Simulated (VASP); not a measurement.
## SnPd3 (Atokite): single point with PBE

The system is SnPd3 (Atokite).

```
Sn Pd
1.0
     3.96700    0.00000    0.00000
     0.00000    3.96700    0.00000
     0.00000    0.00000    3.96700
Sn Pd
1 3
Direct
  0.00000 0.00000 0.00000
  0.50000 0.50000 0.00000
  0.00000 0.50000 0.50000
  0.50000 0.00000 0.50000
```

* Program: VASP 6.6.1
* Task: single point
* Functional: PBE
* Potentials or basis: VASP PAW PBE potentials, release 64 (Sn_d, Pd)
* Cutoff: 520 eV
* k mesh: 6 × 6 × 6
* Occupations: fermi-dirac, width 0.1 eV
* Spin: no spin polarisation

* Pressure: 9.4 GPa
* Band gap on the k mesh: none (metal or under the smearing width)

Levels at points of the mesh, in eV from the Fermi level:
```tsv
k point	band 19	band 20	band 21	band 22	band 23	band 24	band 25	band 26
(0.00, 0.00, 0.00)	-0.30	-0.30	-0.30	-0.13	-0.13	-0.13	4.17	7.49
(0.50, 0.00, 0.00)	-1.95	-1.86	-1.06	-0.13	4.06	4.06	4.09	6.12
(0.50, 0.50, 0.00)	-1.87	-1.59	-1.32	-1.18	0.85	0.85	6.09	6.42
(0.50, 0.50, 0.50)	-1.86	-1.86	-0.49	-0.49	-0.49	0.56	0.86	4.84
```

Wall time 27 s on 1 thread of Intel(R) Xeon(R) Platinum 8375C CPU @ 2.90GHz (Ice Lake), on a shared host, peak memory 0.18 GiB.
